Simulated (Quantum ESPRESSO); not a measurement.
NbRu under changes of volume

One of the cells (16.139 Å³/atom); the others are scaled copies at fixed shape and fractional positions:

```
CELL_PARAMETERS angstrom
3.18400 0.00000 0.00000
0.00000 3.18400 0.00000
0.00000 0.00000 3.18400
ATOMIC_POSITIONS crystal
Ru 0.50000 0.50000 0.50000
Nb 0.00000 0.00000 0.00000
```

| Item | Value |
| --- | --- |
| Program | Quantum ESPRESSO 7.5 |
| Functional | PBE |
| Potentials or basis | SSSP 1.3 efficiency PBE |
| Cutoff | 816 eV |
| Density cutoff | 5987 eV |
| k mesh | 8 × 8 × 8 |
| Occupations | fermi-dirac, width 0.05 eV |
| Spin | no spin polarisation |

```tsv
volume (Å³/atom)	energy over the lowest point (meV/atom)	pressure (GPa)
15.171	32.24	13.6
15.494	10.78	7.7
15.817	0.39	2.5
16.139	0.00	-2.2
16.462	?	?
16.785	25.24	-10.2
17.108	49.15	-13.6
```

Task: What does the run at 16.462 Å³/atom give?

Result: Energy over the lowest point 8.58 meV/atom; pressure -6.4 GPa.

Worked out: A Birch-Murnaghan fit of order 3 (a polynomial in V^(-2/3)) to the other rows has its minimum at 15.99 Å³/atom with B0 = V·E''(V) = 231 GPa and B' = 4.3. It gives 8.58 meV/atom at 16.462 Å³/atom, against the run's 8.58, and -dE/dV = -6.3 GPa, against -6.4.

Energies are extrapolated to zero smearing.

Run times: 7 timed runs behind this (PBE single point; inputs of 2 atoms) took 18 to 26 s of wall time each (median 19 s), on one thread of Intel Xeon 6975P-C (Granite Rapids). Launch command: `OMP_NUM_THREADS=1 pw.x -in pw.in > pw.out`. The hosts were shared with other jobs, which can slow a run.
